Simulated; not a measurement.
The system is HfW2.

```
CELL_PARAMETERS angstrom
0.00000 2.37353 6.90096
1.61820 0.00000 6.90096
1.61820 2.37353 0.00000
ATOMIC_POSITIONS crystal
W 0.67328 0.67328 0.32672
W 0.32672 0.32672 0.67328
Hf 0.00000 0.00000 0.00000
```

The cell comes from a database or a generator and needn't be the stable form of this composition.

- Program: an electronic-structure code
- Task: relaxation of cell and atoms
- Functional: RPBE
- Potentials or basis: built-in PAW
- Cutoff: 420 eV (not typed: the program's choice for these potentials)
- k mesh: 10 × 10 × 10
- Occupations: fermi-dirac, width 0.05 eV
- Spin: no spin polarisation

At the start: volume 17.67 Å³/atom.

Q: How do energy, volume and symmetry change on relaxing?

A: It ends after 6 steps and the volume is 17.96 Å³/atom (+1.7 %); space group Fmmm (No. 69, to 0.05 Å).

The path:
```
step  energy change (eV)  largest force (eV/Å)  volume (Å³)
   1              0.0000                0.0689        53.01
   2             -0.0112                0.0282        53.97
   3             -0.0115                0.0090        53.91
   4             -0.0115                0.0079        53.89
   5             -0.0115                0.0001        53.89
   6             -0.0119                0.0001        53.89
```

Final structure:
```
W Hf
1.0
     0.00000    2.37428    6.93270
     1.63702    0.00000    6.93270
     1.63702    2.37428    0.00000
W Hf
2 1
Direct
  0.67377 0.67377 0.32623
  0.32623 0.32623 0.67377
  0.00000 0.00000 0.00000
```

Caveat: the plane-wave basis is chosen anew once the cell has moved, so the energies of steps on either side of that aren't comparable; the PAW data sets come from PBE, with cores solved anew for the run's functional, which leaves a small shift of forces and pressure.

The RPBE cell relaxation behind this (3 atoms in its input) needed 48 s of wall time on 2 threads of Arm Neoverse V2, with a peak memory of 0.53 GiB. Launch command: `dft run input.yaml --threads 2 --pin off --max-ram 5632MiB --backend cpu --events-out ev --progress --plain --runs-dir out`. The host was shared, and the program was a development build.
